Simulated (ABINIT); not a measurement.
Runs of ABINIT 10.8.3 (patched build) on BaF2 (Frankdicksonite). It takes space group Fm-3m (No. 225, cubic). The conventional cell has a = 6.200 Å, b = 6.200 Å, c = 6.200 Å, α = 90.00°, β = 90.00°, γ = 90.00°. Ba (site symmetry m-3m) has 8 F at 2.68 Å as nearest neighbours. F (site symmetry -43m) is surrounded by 4 Ba at 2.68 Å. 

| potentials or basis | cutoff (eV) | fine-grid cutoff | gap on the mesh (eV) | pressure (GPa) |
| --- | --- | --- | --- | --- |
| PseudoDojo NC SR PBE v0.4.1 standard | 1361 | - | (a) | -0.2 |
| unnamed-code PAW PBE default generated set, frozen core | 517 | 1034.03 eV | 7.42 | -0.2 |
| SG15 NC PBE v1.2 | 1306 | - | 7.38 | -0.4 |
| JTH PAW PBE v2.0 | 762 | 1360.57 eV | (b) | 0.2 |

Alike in all rows: task band structure; level r2SCAN; no spin polarisation; cell as given; k mesh 6 × 6 × 6; smearing fermi-dirac 0.05 eV.

Task: Fill in the values left out.

Result: (a) 7.23; (b) 7.37.

Caveats: spin-orbit coupling is left out, which moves the levels of the heavy elements; the potentials were made for another functional, which shifts forces and pressure (some runs); the PAW data sets were made with another functional, which shifts forces and pressure a little (some runs); this set's barium file shifts pressures by 1 GPa against other sets (some runs); a meta-GGA on potentials with a model core is unreliable (some runs).

A k mesh can miss the band edges, and the runs leave out spin-orbit coupling on Ba.

Cost: 4 timed runs behind this (r2SCAN band structure; inputs of 3 atoms) took 85 s to 9.5 min of wall time each, on 4 MPI ranks of Arm Neoverse V1. Launch command: `mpirun --bind-to none -np 4 abinit run.abi > log 2>&1`. The hosts were shared, so the times are rough.
